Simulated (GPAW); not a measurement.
Runs of GPAW 26.7.0 on Zn. The structure is hexagonal, space group P6_3/mmc (No. 194). The conventional cell has a = 2.670 Å, b = 2.670 Å, c = 4.966 Å, α = 90.00°, β = 90.00°, γ = 120.00°. Zn (site symmetry -6m2) is surrounded by 12 Zn at 2.67 to 2.92 Å. 

```tsv
task	level	potentials or basis	cell	k mesh	cutoff (eV)	smearing	convergence	supercell	supercell k mesh	displacement	relaxed first	gap on the mesh (eV)	pressure (GPa)	relaxed volume (Å³/atom)
phonons	LDA	PAW data sets generated in the run's folder for this functional, pw	atoms relaxed	11 × 11 × 6	510	fermi-dirac 0.05 eV	density=1e-06 eigenstates=1e-09	1 × 1 × 1	11 × 11 × 6	0.01	ions	none	-9.7	-
electrostatic potential	LDA	the program's PAW data sets (release 1.2.1) made for this functional, pw	atoms moved at random, drawn with an rms of 0.05 Å	11 × 11 × 6	600	methfessel-paxton 0.2 eV	-	-	-	-	-	none	-9.4	-
relaxation of cell and atoms	PBEsol	PAW data sets generated in the run's folder for this functional, pw	relaxed	10 × 10 × 5	600	fermi-dirac 0.05 eV	density=1e-05 forces=0.0001	-	-	-	-	none	0.0	14.18
single point	PBE	GPAW PAW data sets (gpaw-data 1.2.1), pw	as given	11 × 11 × 6	600	fermi-dirac 0.05 eV	-	-	-	-	-	none	-1.0	-
electron localisation function	r2SCAN	GPAW PAW data sets (gpaw-data 1.2.1), pw	as given	11 × 11 × 6	600	methfessel-paxton 0.2 eV	-	-	-	-	-	none	(a)	-
single point	PBE	GPAW PAW data sets (gpaw-data 1.2.1), pw	as given	11 × 11 × 6	600	gaussian 0.05 eV	-	-	-	-	-	none	-1.0	-
relaxation of cell and atoms	PBEsol+D3	PAW data sets generated in the run's folder for this functional, pw	relaxed	8 × 8 × 4	600	fermi-dirac 0.05 eV	-	-	-	-	-	none	0.0	13.37
```

Alike in all rows: no spin polarisation.

**Question.** Estimate the missing entries.

**Answer.** (a) -4.4.

Caveats: this smearing can pin the Fermi level at a band edge (some runs); the real-space grid changes only in steps as the cell moves (some runs); the cell is more than 3 GPa from zero pressure, which shifts response properties (some runs); the cutoff is short for stress and forces, so pressures can be off by a GPa or more (some runs); the PAW data sets were made with another functional, which shifts forces and pressure a little (some runs); the volume moved by -13 % from the deposited cell, more than functionals usually miss (some runs); pairwise dispersion overbinds metals, which lowers pressure and volume (some runs).

A k mesh can miss the band edges.

A gap of «none» marks a metal or a gap under the smearing width.

Not every run made on this cell is shown here.

Cost: 7 timed runs behind this took 33 s to 2.7 min of wall time each (median 92 s), on one thread of Arm Neoverse V1 or Arm Neoverse V2. For example: PBE single point (2 runs, 2 atoms), 33 to 35 s each; PBEsol+D3 cell relaxation (2 atoms), 91 s; PBEsol cell relaxation (2 atoms), 93 s; LDA phonon run, 2.7 min. This isn't a like-for-like benchmark. The hosts were shared, so the times are rough.
